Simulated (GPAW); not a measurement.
A run of GPAW 26.7.0:

The input run.py:

```python
from ase.eos import EquationOfState
from ase.io import Trajectory, read
from ase.units import GPa
from gpaw import GPAW, PW

atoms = read('POSCAR')
atoms.set_initial_magnetic_moments([3.0, 0.0])

traj = Trajectory('eos.traj', 'w')
volumes, energies = [], []
for x in [0.94, 0.96, 0.98, 1.0, 1.02, 1.04, 1.06]:
    a = atoms.copy()
    a.set_cell(atoms.cell * x**(1 / 3), scale_atoms=True)
    calc = GPAW(mode=PW(800),
                xc='PBE',
                kpts={'size': (7, 7, 8), 'gamma': True},
                occupations={'name': 'fermi-dirac', 'width': 0.05},
                nbands=29,
                convergence={'density': 1e-05, 'energy': 1e-05},
                maxiter=150,
                txt=f'eos-{x:.2f}.txt')
    a.calc = calc
    energies.append(a.get_potential_energy(force_consistent=True))
    volumes.append(a.get_volume())
    p = -a.get_stress()[:3].mean() / GPa
    calc.write(f'eos-{x:.2f}.gpw')
    traj.write(a)
    print(f'{x:.2f} {volumes[-1]:10.4f} A^3 {energies[-1]:14.6f} eV {p:9.3f} GPa', flush=True)

v0, e0, B = EquationOfState(volumes, energies, eos='birchmurnaghan').fit()
print(f'V0 = {v0:.4f} A^3, E0 = {e0:.6f} eV, B0 = {B / GPa:.2f} GPa')
```

File POSCAR:

```
NdSb
1.0
    4.1094780000      0.0000000000      0.0000000000
    0.0000000000      4.1094780000      0.0000000000
    0.0000000000      0.0000000000      3.4508070000
Nd Sb
1 1
Direct
    0.0000000000      0.0000000000      0.0000000000
    0.5000000000      0.5000000000      0.5000000000
```

Potentials or basis: GPAW PAW data sets (gpaw-data 1.2.1), pw.

The run is started by

```console
$ OMP_NUM_THREADS=1 python run.py
```

Hardware: 1 thread of AMD EPYC 7B13 (Zen 3) (shared host).

Task: How long does it take, and how much memory?

Result: Wall time 19 min on 1 thread of AMD EPYC 7B13 (Zen 3) (shared host), peak memory 0.74 GiB. Counts: scf iterations 112, plane waves 2848, bands 29, k points 50.
